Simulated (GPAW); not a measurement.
CdTe:

```
Te Cd
1.0
     0.00000    3.20500    3.20500
     3.20500    0.00000    3.20500
     3.20500    3.20500    0.00000
Te Cd
1 1
Direct
  0.75000 0.75000 0.75000
  0.00000 0.00000 0.00000
```

* Program: GPAW 26.7.0
* Task: relaxation of cell and atoms
* Functional: RPBE
* Potentials or basis: the program's PAW data sets (release 1.2.1) made for this functional
* Cutoff: 600 eV
* Basis: pw
* k mesh: 7 × 7 × 7
* Occupations: fermi-dirac, width 0.05 eV
* Spin: no spin polarisation

At the start: pressure 5.6 GPa; volume 32.92 Å³/atom.

Q: How do energy, volume and symmetry change on relaxing?

A: Over 11 steps the energy falls by 71.6 meV/atom and the volume is 37.67 Å³/atom (+14.4 %); space group F-43m (No. 216, to 0.05 Å).

The path:
| step | energy change (eV) | largest force (eV/Å) | pressure (GPa) | volume (Å³) |
| --- | --- | --- | --- | --- |
| 1 | 0.0000 | 0.0000 | 5.58 | 65.84 |
| 2 | -0.0365 | 0.0000 | 4.66 | 66.99 |
| 3 | -0.0890 | 0.0000 | 3.12 | 69.15 |
| 4 | -0.1304 | 0.0000 | 1.40 | 72.11 |
| 5 | -0.1431 | 0.0000 | -0.16 | 75.55 |
| 6 | -0.1432 | 0.0000 | -0.16 | 75.54 |
| 7 | -0.1432 | 0.0000 | -0.15 | 75.52 |
| 8 | -0.1432 | 0.0000 | -0.14 | 75.49 |
| 9 | -0.1432 | 0.0000 | -0.12 | 75.45 |
| 10 | -0.1433 | 0.0000 | -0.10 | 75.40 |
| 11 | -0.1433 | 0.0000 | -0.08 | 75.34 |

Final structure:
```
CELL_PARAMETERS angstrom
0.00000 3.35225 3.35225
3.35225 0.00000 3.35225
3.35225 3.35225 0.00000
ATOMIC_POSITIONS crystal
Te 0.75000 0.75000 0.75000
Cd 0.00000 0.00000 0.00000
```

Caveat: the real-space grid changes only in steps as the cell moves; the volume moved by +14 % from the deposited cell, more than functionals usually miss.

Cost: the RPBE cell relaxation behind this (2 atoms in its input) needed 2.6 min (wall time) on one thread of Arm Neoverse V1. The host was shared, so the time is rough.
